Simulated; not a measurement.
# Zone-centre modes in Al2O3

The calculation used DFT LDA, scalar-relativistic, plane waves, PAW. Cutoff 420 eV, Γ-centred 12×12×12 k-points, Gaussian smearing of 0.05 eV. No spin polarisation.

Reference structure (relaxed at this level; this form isn't the usual structure):

```
CELL_PARAMETERS angstrom
1.49411 0.86262 5.71797
-1.49411 0.86262 5.71797
0.00000 -1.72524 5.71797
ATOMIC_POSITIONS crystal
Al 0.80702 0.80702 0.80702
Al 0.30666 0.30666 0.30666
O 0.97186 0.97186 0.97186
O 0.41789 0.41789 0.41789
O 0.19357 0.19357 0.19357
```

Harmonic modes by finite displacements of 0.02 Å, without the LO–TO term.

(1) At this geometry, is the structure stable against these modes?

(2) List the wavenumbers in cm⁻¹.

Answers

(1) Yes: no mode is imaginary beyond 10 cm⁻¹, and only the three translations lie near zero.

(2) 0, 0, 0, 231, 231, 297, 419, 419, 431, 431, 444, 688, 699, 863, 863.

Cost: 1 run of about 10 core-minutes, on Intel Xeon Processor @ 2.50GHz (Skylake/Cascade Lake) (shared hosts).